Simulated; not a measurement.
**Deforming Mg2Si**

```
Mg Si
1.0
     0.00000    3.19500    3.19500
     3.19500    0.00000    3.19500
     3.19500    3.19500    0.00000
Mg Si
2 1
Cartesian
  1.5975 1.5975 1.5975
  4.7925 4.7925 4.7925
  0.0000 0.0000 0.0000
```

Atom numbers follow the list: Mg1, Mg2, Si3.

The cell is COD entry 9009039, as deposited and not checked against the literature; nothing was relaxed. It differs from other determinations.

Level of theory: DFT, PBE, PAW with the program's default frozen-core files, scalar-relativistic.

Settings: a Γ-centred 9×9×9 k mesh, Fermi–Dirac smearing of 0.05 eV, cutoff 420 eV, no spin polarisation.

The unchanged cell is at -0.63 GPa.

Semilocal functionals give too small gaps.

x, y and z are the Cartesian axes of the cell as listed; fractional coordinates follow a strain, and an engineering shear is twice the off-diagonal strain component.

Vzz stands for the principal value of largest size of the field-gradient tensor, whatever its axis.

(1) One change gave: energy change +8.6 meV/atom; stress change (xx, yy, zz, yz, xz, xy) 0.18, 0.18, 0.18, 1.43, 1.43, 1.43 GPa, compression positive; change of the force on Mg2 (-0.063, -0.063, -0.063) eV/Å; Vzz in 10²¹ V/m²: Mg1 0 → -0.33 (η = 0.00), Si3 0 → -1.19 (η = 0.00). Which change was it?
A. equal xy, yz and zx engineering shear strains of +3 %
B. equal xy, yz and zx engineering shear strains of +1 %
C. equal xy, yz and zx engineering shear strains of -2 %
D. equal xy, yz and zx engineering shear strains of -3 %
E. equal xy, yz and zx engineering shear strains of -1 %
F. equal xy, yz and zx engineering shear strains of +2 %

## Answers

(1) D. For equal xy, yz and zx engineering shear strains of -1 %: energy change +0.9 meV/atom; stress change (xx, yy, zz, yz, xz, xy) 0.02, 0.02, 0.02, 0.46, 0.46, 0.46 GPa, compression positive; change of the force on Mg2 (-0.016, -0.016, -0.016) eV/Å; Vzz in 10²¹ V/m²: Mg1 0 → -0.11 (η = 0.00), Si3 0 → -0.40 (η = 0.00). For equal xy, yz and zx engineering shear strains of +2 %: energy change +3.5 meV/atom; stress change (xx, yy, zz, yz, xz, xy) 0.07, 0.07, 0.07, -0.85, -0.85, -0.85 GPa, compression positive; change of the force on Mg1 (-0.021, -0.021, -0.021) eV/Å; Vzz in 10²¹ V/m²: Mg1 0 → 0.21 (η = 0.00), Si3 0 → 0.80 (η = 0.00). For equal xy, yz and zx engineering shear strains of -2 %: energy change +3.7 meV/atom; stress change (xx, yy, zz, yz, xz, xy) 0.08, 0.08, 0.08, 0.93, 0.93, 0.93 GPa, compression positive; change of the force on Mg2 (-0.037, -0.037, -0.037) eV/Å; Vzz in 10²¹ V/m²: Mg1 0 → -0.22 (η = 0.00), Si3 0 → -0.80 (η = 0.00). For equal xy, yz and zx engineering shear strains of +1 %: energy change +0.9 meV/atom; stress change (xx, yy, zz, yz, xz, xy) 0.02, 0.02, 0.02, -0.44, -0.44, -0.44 GPa, compression positive; change of the force on Mg1 (-0.012, -0.012, -0.012) eV/Å; Vzz in 10²¹ V/m²: Mg1 0 → 0.11 (η = 0.00), Si3 0 → 0.40 (η = 0.00). For equal xy, yz and zx engineering shear strains of +3 %: energy change +7.7 meV/atom; stress change (xx, yy, zz, yz, xz, xy) 0.16, 0.16, 0.16, -1.25, -1.25, -1.25 GPa, compression positive; change of the force on Mg1 (-0.027, -0.027, -0.027) eV/Å; Vzz in 10²¹ V/m²: Mg1 0 → 0.31 (η = 0.00), Si3 0 → 1.19 (η = 0.00).

Timing: 7 timed runs behind this (inputs of 3 atoms) took 2.3 to 23 s of wall time each (median 5.5 s), on one thread of various Arm Neoverse and Intel Xeon processors. Launch command: `dft run input.yaml --threads 1 --pin off --max-ram 4096MiB --backend cpu --events-out ev --progress --plain --runs-dir out`. The hosts were shared, so the times are rough. The program was a development build.
